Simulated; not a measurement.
**NbN: relaxing cell and atoms**

Aim: in NbN, a database structure at a slightly changed volume, relax cell and atoms, then read levels, charges and fields where it ends.

Method: DFT, PBE, no spin polarisation, plane waves, PAW.

**1. The cell**

It takes space group P-6m2 (No. 187, hexagonal). Conventional cell: a = 2.921 Å, b = 2.921 Å, c = 2.772 Å, α = 90.00°, β = 90.00°, γ = 120.00°. Nb (site symmetry -6m2) is surrounded by 6 N at 2.18 Å. N (site symmetry -6m2) is surrounded by 6 Nb at 2.18 Å.

In its conventional cell, by symmetry (the run takes the cell typed in the input):

```cif
data_structure
_symmetry_space_group_name_H-M 'P-6m2'
_symmetry_Int_Tables_number 187
_cell_length_a 2.9206
_cell_length_b 2.9206
_cell_length_c 2.7716
_cell_angle_alpha 90.000
_cell_angle_beta 90.000
_cell_angle_gamma 120.000
_cell_volume 20.47
loop_
_atom_site_label
_atom_site_type_symbol
_atom_site_symmetry_multiplicity
_atom_site_Wyckoff_symbol
_atom_site_fract_x
_atom_site_fract_y
_atom_site_fract_z
_atom_site_occupancy
Nb1 Nb 1 f 0.66667 0.33333 0.50000 1
N1 N 1 a 0.00000 0.00000 0.00000 1
```

It starts from an earlier solution of the starting cell (checkpoint.read).

**2. The walk to rest**

input.yaml reads:

```yaml
crystal:
  lattice:
    - [1.460292, 2.529295, 0.0]
    - [-1.460292, 2.529295, 0.0]
    - [0.0, 0.0, 2.771575]
  atoms:
    - { symbol: Nb, position: [0.3333, 0.3334, 0.5] }
    - { symbol: "N", position: [0.0, 0.0, 0.0] }
  symmetry: { tolerance: 0.0003 }
kpoints:
  mp_grid: { grid: [12, 12, 11], shift: [0, 0, 0] }
magnetization:
  spin_polarized: false
scf:
  occupations: { method: fermi_dirac }
  lower_state_search: "off"
hamiltonian:
  pseudopotentials: { kind: paw }
  xc: pbe
basis:
  ecutwfc: 420
  fft_grid_basis: typed
relax:
  max_steps: 40
  cell: { p_target: 0.0 }
  f_tol: 0.03
output:
  forces: true
  stress: true
  eigenvalues: true
  bader: true
  populations: true
  elf: true
  write_potential: true
  volumetric_format: npy
  dos:
    e_range: [-12, 8]
    de: 0.05
    projected: { site_lists: { "N": ["N"], Nb: [Nb] } }
checkpoint:
  read: saved_state
```

Started as:

```sh
$ dft run input.yaml --threads 2 --pin off --max-ram 3584MiB --backend cpu --events-out ev --progress --plain --runs-dir out
```

Standard output (excerpt; [...] marks lines left out):

```text
Warning: the atoms were moved onto the symmetric positions of the space group found under crystal.symmetry.tolerance 3.0e-4 (fractional; no operation is sought that the atoms, as they stand in a round, miss by more than twice it, and no atom is moved by as much as it), and the run uses [...]
Warning: checkpoint.read: basis.xc_grid differs: saved 1, current 2 (points along each axis for each point of the dense box; where the key is left out runs that use forces, runs that use the stress, dielectric runs by a finite field, finite-displacement phonons, runs of [...]
Warning: RAYON_NUM_THREADS=2 ignored (pool sized by the plan → 2); use --threads N
[...]
Pseudopotentials: kind: paw
Pseudopotential: Nb, paw, valence charge 13, recommended cutoff 420 eV (normal), Nb.paw
Pseudopotential: N, paw, valence charge 5, recommended cutoff 420 eV (normal), N.paw
Functional definition: PBE
[...]
Crystal: 2 atoms, lattice volume = 20.474 Å³
Basis set: ecut = 420 eV, 405 PW (Γ), exchange–correlation on 40×40×40 points (8 copies of the dense FFT grid, shifted against one another)
Bands: 13, of which v1, the nominal top of the filled ones, is band 9 counted from 1 (8 counted from 0)
Symmetry: 12 space group operations
Space group: P-6m2 (ITA 187), of the structure as read, at distance tolerance 8.2e-4 Å
k-points: 114 of 1584 (time reversal used)
[...]
SCF iter   1: F=—  HF=-4938.440945 eV  |F-HF|=—  |Δ(HF+E_count)|=         —  Δρ=1.42e-3  dr2=4.60e-5  ethr=1.99e-7  ⟨swp⟩=3.0  Hψ=11420  notcnv=0
[...]
relax step   1: F+E_penalty+E_count = -4938.44132670 eV  Δ(F+E_penalty+E_count) = +0.000e0 eV  max|allowed force component| = 7.401e-17 eV/Å  Δτ_max = 0.0000 Å  P = +25.208 GPa  Ω = 20.474 Å³  (6 SCF iters, accepted)
[...]
relax step   2: F+E_penalty+E_count = -4938.55720576 eV  Δ(F+E_penalty+E_count) = -1.159e-1 eV  max|allowed force component| = 1.064e-16 eV/Å  Δτ_max = 0.0000 Å  P = -1.848 GPa  Ω = 21.974 Å³  energy of the carried Pulay correction = -3.867e-3 eV  (6 SCF iters, dr2 threshold 2.00e-7 eV, accepted)
[...]
relax step   3: F+E_penalty+E_count = -4938.56046705 eV  Δ(F+E_penalty+E_count) = -3.261e-3 eV  max|allowed force component| = 4.163e-17 eV/Å  Δτ_max = 0.0000 Å  P = -1.554 GPa  Ω = 21.987 Å³  energy of the carried Pulay correction = -3.907e-3 eV  (6 SCF iters, dr2 threshold 2.00e-7 eV, accepted)
[...]
SCF iter   5: F=-4938.562065 eV  HF=-4938.562065 eV  |F-HF|=9.09e-13  |Δ(HF+E_count)|=   1.76e-9  Δρ=9.06e-7  dr2=6.37e-11  ethr=3.02e-11  ⟨swp⟩=2.1  Hψ=2431  notcnv=0
```

**3. More of the same log**

Output, continued (excerpt; [...] marks lines left out):

```text
SCF iter   6: F=-4938.562065 eV  HF=-4938.562065 eV  |F-HF|=1.82e-12  |Δ(HF+E_count)|=  1.82e-11  Δρ=2.04e-7  dr2=3.48e-12  ethr=1.00e-12  ⟨swp⟩=4.0  Hψ=6670  notcnv=0
[...]
relax step   4: F+E_penalty+E_count = -4938.56206507 eV  Δ(F+E_penalty+E_count) = -1.598e-3 eV  max|allowed force component| = 3.701e-17 eV/Å  Δτ_max = 0.0000 Å  P = -0.099 GPa  Ω = 21.875 Å³  energy of the carried Pulay correction = -3.625e-3 eV  (6 SCF iters, dr2 threshold 2.00e-7 eV, accepted)
[...]
relax step   7: F+E_penalty+E_count = -4938.56713451 eV  Δ(F+E_penalty+E_count) = +2.935e-5 eV  max|allowed force component| = 7.864e-17 eV/Å  Δτ_max = 0.0000 Å  P = +0.005 GPa  Ω = 21.889 Å³  energy of the carried Pulay correction = -5.212e-5 eV  (6 SCF iters, dr2 threshold 2.00e-7 eV, accepted)
[...]
--- Relaxed structure (6 steps of the walk, 6 accepted, 2 SCFs on fresh bases) ---
  F+E_penalty+E_count = -4938.56717675 eV   max|allowed force component| = 1.249e-16 eV/Å   (the final SCF, on the basis selected at the relaxed cell)
  cell:  # Å, volume = 21.8894 Å³
    - [1.4807591540772083, 2.564750088634436, 0.0]
    - [-1.4807591540772083, 2.564750088634436, 0.0]
    - [0.0, 0.0, 2.881875661293341]
  atoms:
    - { symbol: Nb, position: [0.33333333333333337, 0.33333333333333337, 0.5] }
    - { symbol: N, position: [-1.850258769982294e-17, 2.312738759183142e-17, 0.0] }
--- Löwdin populations: 2 sites ---
  site symbol       q [e]
     0     Nb     12.3262
     1      N      5.6004
  spilling = 0.004081 (of n_electrons = 18.000000)
--- Bader charges: 2 sites ---
  site symbol  charge [e]  shift [e]
     0     Nb      1.5266     0.0010
     1      N     -1.5266     0.0010
  estimated error of the sums over rays = 3.9e-4 e
```

Run time: 17 s. Hardware: 2 threads of Arm Neoverse V2, shared host; peak memory 0.34 GiB.

The steps of the relaxation:

```tsv
step	energy from step 1 (eV/cell)	largest force component (eV/Å)	pressure (GPa)	volume (Å³)
1	0.0000	0.0000	25.21	20.47
2	-0.1159	0.0000	-1.85	21.97
3	-0.1191	0.0000	-1.55	21.99
4	-0.1207	0.0000	-0.10	21.88
5	-0.1208	0.0000	0.00	21.87
6	-0.1258	0.0000	0.32	21.87
7	-0.1258	0.0000	0.00	21.89
8	-0.1259	0.0000	0.01	21.89
```

Step 1 is the start. Steps 6, 8 repeat the geometry before on a plane-wave basis chosen anew for that cell, so the energy can jump there without any move; the table keeps such jumps.

| input's cell | before | after | change |
| --- | --- | --- | --- |
| a (Å) | 2.921 | 2.962 | +1.4 % |
| b (Å) | 2.921 | 2.962 | +1.4 % |
| c (Å) | 2.772 | 2.882 | +4.0 % |
| volume (Å³/atom) | 10.24 | 10.94 | +6.9 % |

**4. Density of states**

States per cell by energy window, from dos.tsv and pdos.tsv (tetrahedra; eV from the Fermi level):

```tsv
from	to	total	N p	Nb d
-4.5	-4.0	0.99	0.67	0.28
-4.0	-3.5	1.03	0.72	0.28
-3.5	-3.0	0.22	0.15	0.06
-3.0	-2.5	0.11	0.03	0.07
-2.5	-2.0	0.25	0.05	0.19
-2.0	-1.5	0.31	0.04	0.25
-1.5	-1.0	0.63	0.05	0.53
-1.0	-0.5	0.48	0.05	0.39
-0.5	0.0	0.23	0.03	0.17
0.0	0.5	0.06	0.00	0.06
0.5	1.0	0.11	0.00	0.11
1.0	1.5	0.40	0.04	0.34
1.5	2.0	0.56	0.08	0.44
2.0	2.5	0.83	0.13	0.64
```

The bands computed are complete only to about 3.0 eV above the Fermi level.

**5. Atomic charges**

Gathered by element (positive charge: electrons given up): Löwdin charges also hold the electrons that the projection spills.

```tsv
element	atoms	Bader charge (e)	Bader volume (Å³)	Löwdin charge (e)
Nb	1	+1.53	11.8	+0.67
N	1	-1.53	10.1	-0.60
```

**6. Real-space fields**

Maps in the plane spanned by a and b at height 0.000 along c (axes of the input's cell), one cell: a runs left to right (9 points from zero), b bottom to top (9 points), 60° apart. These are the smooth PAW fields, not the true ones near the nuclei.

Valence density. Ten steps from '0' (0.09 e/Å³) to '9' (3.50 e/Å³), finer at the low end (step k begins (100^(k/10) - 1)/99 of the way up):
```
998531358
787531135
566531013
344431111
334433333
544444555
764444678
986434689
997533579
```

ELF. Ten even steps from '0' (0.04) to '9' (0.81):
```
559820289
999830038
799720002
134310000
112211232
732223788
994224999
599313995
059711795
```

Atoms within 0.2 Å of the plane, in fractions of a and b: N at (1.00, 0.00).

At the density minimum on some short contacts:

```tsv
contact	length (Å)	minimum at (fraction)	density (e/Å³)	ELF
Nb1–N2	2.236	0.53	0.529	0.25
```

```
fraction  Nb1–N2
     0.2    4.82
     0.3    2.69
     0.4       1
     0.5   0.533
     0.6   0.679
     0.7    1.31
     0.8    2.64
```

(Smooth valence density in e/Å³ at fractions of each contact.)

**7. What came out**

| quantity | value |
| --- | --- |
| moves | 5 |
| energy gained | 60.4 meV/atom |
| largest move | 0.00 Å |
| space group (0.01 Å), before / after | P-6m2 / P-6m2 |
| cell | a = 2.962 Å, b = 2.962 Å, c = 2.882 Å, α = 90.00°, β = 90.00°, γ = 60.00° |
| volume | 10.94 Å³/atom (+6.9 %) |
| pressure at the end | 0.01 GPa |
| formation energy (elements from separate runs) | -1.13 eV/atom |
| character | metal |
| density of states, mean within 0.25 eV of the Fermi level | 0.16 per eV per cell |
| Bader charges | Nb +1.53, N -1.53 e |

**Reading.** The volume grew by 6.9 %, and the atoms end where they began within the cell; the energy fell by 60.4 meV per atom. With 12 symmetry operations imposed, the end may be a saddle point towards distortions that break them. The cell is metallic; within 0.25 eV of the Fermi level the density of states averages 0.16 per eV per cell, mostly Nb d (84 %). Set against separate runs on the elements (Nb bcc, N2 molecule), it forms at -1.13 eV per atom, so it holds against falling apart into elements. By Bader's partition Nb gives up most (+1.53 e) and N takes most (-1.53 e).
